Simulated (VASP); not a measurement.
HfRu under changes of volume

One of the cells (17.234 Å³/atom); the others are scaled copies at fixed shape and fractional positions:

```
CELL_PARAMETERS angstrom
3.25441 0.00000 0.00000
0.00000 3.25441 0.00000
0.00000 0.00000 3.25441
ATOMIC_POSITIONS crystal
Hf 0.00000 0.00000 0.00000
Ru 0.50000 0.50000 0.50000
```

| Item | Value |
| --- | --- |
| Program | VASP 6.6.1 |
| Functional | PBE |
| Potentials or basis | VASP PAW PBE potentials, release 64 (Hf_pv, Ru_pv) |
| Cutoff | 520 eV |
| k mesh | 8 × 8 × 8 |
| Occupations | fermi-dirac, width 0.05 eV |
| Spin | no spin polarisation |

| volume (Å³/atom) | energy over the lowest point (meV/atom) | pressure (GPa) |
| --- | --- | --- |
| 15.882 | 54.40 | 16.0 |
| 16.220 | 25.80 | 10.8 |
| 16.558 | 7.79 | 6.0 |
| 17.234 | 0.00 | -2.3 |
| 17.572 | 8.43 | -5.8 |
| 17.910 | ? | ? |

Problem. What does the run at 17.910 Å³/atom give?

Solution. Energy over the lowest point 23.94 meV/atom; pressure -9.0 GPa.

Worked out: A Birch-Murnaghan fit of order 3 (a polynomial in V^(-2/3)) to the other rows has its minimum at 17.04 Å³/atom with B0 = V·E''(V) = 201 GPa and B' = 3.9. It gives 24.12 meV/atom at 17.910 Å³/atom, against the run's 23.94, and -dE/dV = -9.0 GPa, against -9.0.

Energies are extrapolated to zero smearing.

Cost: 6 timed runs behind this (PBE equation of state; inputs of 2 atoms) took 15 to 20 s of wall time each (median 16 s), on one MPI rank of Intel Xeon Platinum 8559C (Emerald Rapids). Launch command: `mpirun -np 1 vasp_std > vasp.out`. The hosts were shared with other jobs, which can slow a run.
